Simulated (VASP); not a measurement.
**NiTeSe under changes of volume**

One of the cells (21.006 Å³/atom); the others are scaled copies at fixed shape and fractional positions:

```
Te Se Ni
1.0
     3.74405    0.00000    0.00000
    -1.87203    3.24244    0.00000
     0.00000    0.00000    5.19093
Te Se Ni
1 1 1
Direct
  0.66667 0.33333 0.74931
  0.33333 0.66667 0.23782
  0.00000 0.00000 0.01287
```

The cell comes from a database or a generator and needn't be the stable form of this composition.

| Quantity | Value |
| --- | --- |
| Program | VASP 6.6.1 |
| Functional | PBE |
| Potentials or basis | VASP PAW PBE potentials, release 64 (Te, Se, Ni) |
| Cutoff | 520 eV |
| k mesh | 8 × 8 × 5 |
| Occupations | fermi-dirac, width 0.05 eV |
| Spin | collinear spin, ferromagnetic start |
| Starting moments | [0.0, 0.0, 1.0] μB |

```csv
volume (Å³/atom),energy over the lowest point (meV/atom),pressure (GPa),largest force (eV/Å)
19.358,?,?,?
19.770,19.50,5.6,0.537
20.182,7.85,3.4,0.345
21.006,0.00,-0.3,0.052
21.418,2.70,-1.8,0.163
21.829,9.19,-3.3,0.273
```

Task: What does the run at 19.358 Å³/atom give?

Result: Energy over the lowest point 37.11 meV/atom; pressure 8.1 GPa; largest force 0.747 eV/Å.

Worked out: A Birch-Murnaghan fit of order 3 (a polynomial in V^(-2/3)) to the other rows has its minimum at 20.94 Å³/atom with B0 = V·E''(V) = 85 GPa and B' = 4.8 at fixed shape and positions, which overstates the stiffness. It gives 37.13 meV/atom at 19.358 Å³/atom, against the run's 37.11, and -dE/dV = 8.1 GPa, against 8.1.

Energies are extrapolated to zero smearing.

Time and hardware: 6 timed runs behind this (PBE equation of state; inputs of 3 atoms) needed 1.8 to 2.3 min of wall time each (median 2 min), on one MPI rank of Intel Xeon Platinum 8488C (Sapphire Rapids). Launch command: `mpirun -np 1 vasp_std > vasp.out`. The hosts were shared, so the times are rough.
